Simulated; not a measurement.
The system is NiI2.

```xyz
3
Lattice="1.9460 1.1235 6.5447 -1.9460 1.1235 6.5447 0.0000 -2.2470 6.5447" Properties=species:S:1:pos:R:3 pbc="T T T"
I     0.0000    0.0000   14.7255
I     0.0000    0.0000    4.9085
Ni    0.0000    0.0000    0.0000
```

```yaml
Program: an electronic-structure code
Task: relaxation of cell and atoms
Functional: PBE
Dispersion: D4
Potentials_or_basis: built-in PAW
Cutoff: "420 eV (not typed: the program's choice for these potentials)"
k_mesh: 8 × 8 × 8
Occupations: fermi-dirac, width 0.05 eV
Spin: collinear spin, ferromagnetic start
Starting_moments: "[0.0, 0.0, 1.0] μB"
```

At the start: volume 28.62 Å³/atom.

**Question.** How do energy, volume and symmetry change on relaxing?

**Answer.** It ends after 6 steps and the volume is 28.34 Å³/atom (-1.0 %); space group R-3m (No. 166, to 0.05 Å); moment 1.97 μB per cell.

The path:
```
step  energy change (eV)  largest force (eV/Å)  volume (Å³)
   1              0.0000                0.8008        85.85
   2             -0.0567                0.5657        87.01
   3             -0.0998                0.0532        85.63
   4             -0.1006                0.0069        85.19
   5             -0.1006                0.0001        85.02
   6             -0.1005                0.0000        85.02
```

Final structure:
```cif
data_structure
_symmetry_space_group_name_H-M 'P 1'
_symmetry_Int_Tables_number 1
_cell_length_a 6.8396
_cell_length_b 6.8396
_cell_length_c 6.8396
_cell_angle_alpha 33.120
_cell_angle_beta 33.120
_cell_angle_gamma 33.120
_cell_volume 85.02
loop_
_atom_site_label
_atom_site_type_symbol
_atom_site_fract_x
_atom_site_fract_y
_atom_site_fract_z
_atom_site_occupancy
I1 I 0.74461 0.74461 0.74461 1
I2 I 0.25539 0.25539 0.25539 1
Ni1 Ni 0.00000 0.00000 0.00000 1
```

Caveat: the plane-wave basis is chosen anew once the cell has moved, so the energies of steps on either side of that aren't comparable.

Cost: the PBE+D4 cell relaxation behind this (3 atoms in its input) took 28 s of wall time on 2 threads of AMD EPYC 9R45 (Zen 5), with a peak memory of 0.65 GiB. The command was `dft run input.yaml --threads 2 --pin off --max-ram 5632MiB --backend cpu --events-out ev --progress --plain --runs-dir out`. The host was shared, and the program was a development build.
